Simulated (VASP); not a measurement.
A calculation with VASP 6.6.1 of TaRu (native input, structure from a POSCAR):

Contents of INCAR:

```
ALGO = Normal ; EDIFF = 1E-6
ENCUT = 520 ; GGA = PE
ISIF = 2 ; ISMEAR = 0
LASPH = T ; LCHARG = T
LELF = T ; LREAL = F
LVHAR = T ; LWAVE = F
NBANDS = 20 ; NELM = 80
PREC = Accurate ; SIGMA = 0.02
```

Contents of KPOINTS:

```
k-points
0
Gamma
  8 8 8
```

File POSCAR:

```
TaRu
1.0
    3.1870000000      0.0000000000      0.0000000000
    0.0000000000      3.1870000000      0.0000000000
    0.0000000000      0.0000000000      3.1870000000
Ta Ru
1 1
Direct
    0.5000000000      0.5000000000      0.5000000000
    0.0000000000      0.0000000000      0.0000000000
```

Potentials or basis: VASP PAW PBE potentials, release 54 (Ta_pv, Ru_pv).

The run is started by

```console
$ cat potpaw_PBE.54/Ta_pv/POTCAR potpaw_PBE.54/Ru_pv/POTCAR > POTCAR
$ mpirun -np 1 vasp_std > vasp.out
```

Task: Write the same calculation in another form: ASE script, structure from a P1 CIF.

Result: As run:

run.py

```python
from ase.calculators.vasp import Vasp
from ase.dft.bandgap import bandgap
from ase.io import read

atoms = read('TaRu.cif')
calc = Vasp(
    directory='calc',
    xc='pbe',
    pp='PBE',
    setups='recommended',
    pp_version='54',
    prec='Accurate',
    encut=520,
    ediff=1e-06,
    ismear=0,
    sigma=0.02,
    lreal=False,
    lasph=True,
    nelm=60,
    algo='Fast',
    isif=2,
    lwave=False,
    lcharg=False,
    kpts=[8, 8, 8],
    gamma=True,
    nbands=20,
)
atoms.calc = calc

print('energy (eV):', atoms.get_potential_energy())
print('free energy (eV):', atoms.get_potential_energy(force_consistent=True))
print('forces (eV/A):')
print(atoms.get_forces())
print('stress (eV/A^3, Voigt):', atoms.get_stress())
print('Fermi level (eV):', calc.get_fermi_level())
gap, top, bottom = bandgap(calc)
print('band gap (eV):', gap, 'from (spin, k, band)', top, 'to', bottom)
```

The input TaRu.cif:

```cif
data_TaRu
_cell_length_a 3.18700000
_cell_length_b 3.18700000
_cell_length_c 3.18700000
_cell_angle_alpha 90.00000000
_cell_angle_beta 90.00000000
_cell_angle_gamma 90.00000000
_space_group_name_H-M_alt 'P1'
_space_group_name_Hall 'P 1'
_space_group_IT_number 1
loop_
_space_group_symop_operation_xyz
'x,y,z'
loop_
_atom_site_label
_atom_site_type_symbol
_atom_site_symmetry_multiplicity
_atom_site_Wyckoff_symbol
_atom_site_fract_x
_atom_site_fract_y
_atom_site_fract_z
_atom_site_occupancy
Ta1 Ta 1 a 0.5000000000 0.5000000000 0.5000000000 1
Ru1 Ru 1 a 0.0000000000 0.0000000000 0.0000000000 1
```

Potentials or basis: VASP PAW PBE potentials, release 54 (Ta_pv, Ru_pv).

The run is started by

```bash
$ python run.py
```

Both were run:

|  | native input, structure from a POSCAR | ASE script, structure from a P1 CIF |
| --- | --- | --- |
| Pressure | -2.8 GPa | -2.8 GPa |
| Band gap on the k mesh | none (metal or under the smearing width) | none (metal or under the smearing width) |

Keys that steer only the numerical path or the files written may differ.

Of two timed runs behind this (PBE single point; inputs of 2 atoms), the shorter took 13 s of wall time and the longer 16 s, on one MPI rank of Intel Xeon Platinum 8488C (Sapphire Rapids). The hosts were shared, so the times are rough.
